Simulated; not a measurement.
## Sr2BN2Br (R-3m): zone-centre phonons and dielectric response

Perturbation theory with PBEsol on the PBEsol cell, ground state and force constants on a 6×6×6 mesh. No spin polarisation and no zero-point or thermal motion.

It is trigonal, R-3m (No. 166); conventional cell a = 4.079 Å, c = 26.397 Å, 21.13 Å³ an atom. Sr is surrounded by 3 N at 2.49 Å and 3 Br at 3.25 Å; B is surrounded by 2 N at 1.35 Å; Br is surrounded by 6 Sr at 3.25 Å; N is surrounded by 1 B at 1.35 Å and 3 Sr at 2.49 Å.

```
CELL_PARAMETERS angstrom
2.03932 1.17740 8.79886
-2.03932 1.17740 8.79886
0.00000 -2.35480 8.79886
ATOMIC_POSITIONS crystal
Sr 0.24842 0.24842 0.24842
Sr 0.75158 0.75158 0.75158
B 0.50000 0.50000 0.50000
Br 0.00000 0.00000 0.00000
N 0.44896 0.44896 0.44896
N 0.55104 0.55104 0.55104
```

Optical modes without the longitudinal term:
```tsv
ω (cm⁻¹)	degeneracy	IR intensity, summed over the level ((D/Å)²/amu)
52	2	0.00
78	2	1.31
122	1	1.79
150	1	0.00
233	1	5.91
282	2	22.11
308	2	0.00
578	2	4.57
1037	1	0.00
1728	1	41.66
```

All optical modes at Γ are real, from 52 to 1728 cm⁻¹ without the longitudinal term; this says nothing of other wave vectors. With the long-range field the highest mode reaches 1780 cm⁻¹. Of the real levels 6 are infrared active, the strongest at 1728 cm⁻¹.

ε∞: 3.57 along x and y, 3.92 along z. With the ions relaxed, ε⁰ is 7.8 along x and y, 8.0 along z. Born charges, averaged over directions: Sr +2.37, B +0.80, Br -1.29, N -2.13 e.

For comparison, on the r2SCAN cell the mean ε∞ is 3.57 with PBE (ground state on 6×6×6; least gap 2.46 eV in its run on 8×8×8 and the special points).

The runs are scalar-relativistic, without spin-orbit coupling.

Timing: 6 timed runs behind this took 5.9 s to 3.7 min of wall time each (median 20 s), on 4 threads of Arm Neoverse V1. For example: PBE band structure (6 atoms), 5.9 s; PBE relaxation (6 atoms), 9.5 s; PBEsol relaxation (6 atoms), 15 s; r2SCAN relaxation (6 atoms), 26 s; PBEsol phonon run, 3.7 min. Launch command: `dft run input.yaml --threads 4 --pin off --max-ram 5529MiB --backend cpu --events-out ev --progress --plain --runs-dir out`. Each time covers all that its run computed. The hosts were shared with other jobs. The program was a development build.
